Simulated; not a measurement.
## SCF settings study, YF$_{3}$

YF$_{3}$ is taken as a measured crystal structure (space group Pnma), 16 atoms in the cell. Source: COD entry 9017377, which need not be the ambient phase.

```
Y F
1.0
     6.35370    0.00000    0.00000
     0.00000    6.85450    0.00000
     0.00000    0.00000    4.39530
Y F
4 12
Direct
  0.36730 0.25000 0.05910
  0.13270 0.75000 0.55910
  0.86730 0.25000 0.44090
  0.63270 0.75000 0.94090
  0.52270 0.25000 0.59100
  0.97730 0.75000 0.09100
  0.02270 0.25000 0.90900
  0.47730 0.75000 0.40900
  0.16520 0.06430 0.37550
  0.33480 0.93570 0.87550
  0.66520 0.43570 0.12450
  0.83480 0.56430 0.62450
  0.83480 0.93570 0.62450
  0.66520 0.06430 0.12450
  0.33480 0.56430 0.87550
  0.16520 0.43570 0.37550
```

Site labels below count the atoms in this order, from 1.

The calculation used DFT, PBE, PAW, plane waves, scalar-relativistic.

| Setting | Value |
| --- | --- |
| Plane-wave cutoff | 420 eV |
| k-point mesh | 3×3×5 (Γ-centred) |
| Occupations | Fermi–Dirac smearing, 0.02 eV |
| Valence electrons | 128 |
| Spin | off |

The starting density is a sum of atomic densities corrected by a trained network, so it is already close to self-consistency.

Gaps of semilocal functionals run low against measured ones.

The run was started with:
```sh
dft run input.yaml --threads 2 --pin off --max-ram 5120MiB --backend cpu --events-out ev --progress --plain --runs-dir out
```

Machine: 2 threads of Intel(R) Xeon(R) Processor @ 2.50GHz (Skylake/Cascade Lake) (shared host).

One run per row. The search for lower states is off throughout, and rows that name a mixer don't switch to direct minimisation unless they say so. “A, then B” is a new run with the settings A changed by B. Counts include iterations that the program adds to test a close or to solve more bands, and some failed runs stop two short of their limit.

| settings | iteration limit | outcome | wall time (s) | result against the default run |
| --- | --- | --- | --- | --- |
| default SCF settings | default | converged in 6 iterations | 17 | reference |
| linear mixing, β 0.05, no preconditioner | 70 | not converged after 70 iterations | 110 | slow |
| linear mixing, β 0.05, no preconditioner, then mixing history raised to 8 | 70 | converged in 11 iterations | 37 | the same free energy |
| linear mixing, β 0.05, no preconditioner, then iteration limit raised to 200 | 200 | converged in 92 iterations | 120 | the same free energy |
| linear mixing, β 0.05, no preconditioner, then Kerker preconditioner added | 70 | not converged after 70 iterations | 88 | slow |
| k-point mesh 2x2x3 | 70 | converged in 6 iterations | 17 | free energy shifted by +0.1 meV/atom |
| MSR1 mixing, preconditioner LDOS | 70 | converged in 6 iterations | 24 | the same free energy |
| Anderson, β 2.0, history 8 | 70 | input refused | 0.15 | invalid value for `scf.mixing.beta`: must be finite and in (0, 1]; got 2 |
| Anderson, β 2.0, history 8, then β lowered to 0.5 | 70 | converged in 6 iterations | 20 | the same free energy |
| Fermi–Dirac smearing, width 0.05 eV | 70 | converged in 6 iterations | 24 | free energy unchanged, zero-width estimate unchanged |
| Broyden, β 0.5, history 3, no preconditioner | 70 | converged in 6 iterations | 19 | the same free energy |
| Fermi–Dirac width 0.001 eV, no switch to direct minimisation | 70 | converged in 6 iterations | 23 | free energy unchanged, zero-width estimate unchanged |
| Broyden, β 2.0, history 8 | 70 | input refused | 0.14 | invalid value for `scf.mixing.beta`: must be finite and in (0, 1]; got 2 |
| Broyden, β 2.0, history 8, then β lowered to 0.5 | 70 | converged in 6 iterations | 13 | the same free energy |
| Anderson, β 0.2, history 12, no preconditioner | 70 | converged in 7 iterations | 13 | the same free energy |

With the default settings (MSR1 mixing, preconditioner Resta) the run converges, with a gap of 7.92 eV on the k-mesh. At the default threshold and band count the same state takes 6 iterations at best (“default SCF settings”) and 92 at worst (“linear mixing, β 0.05, no preconditioner, then iteration limit raised to 200”). 4 of 15 runs gave no result.
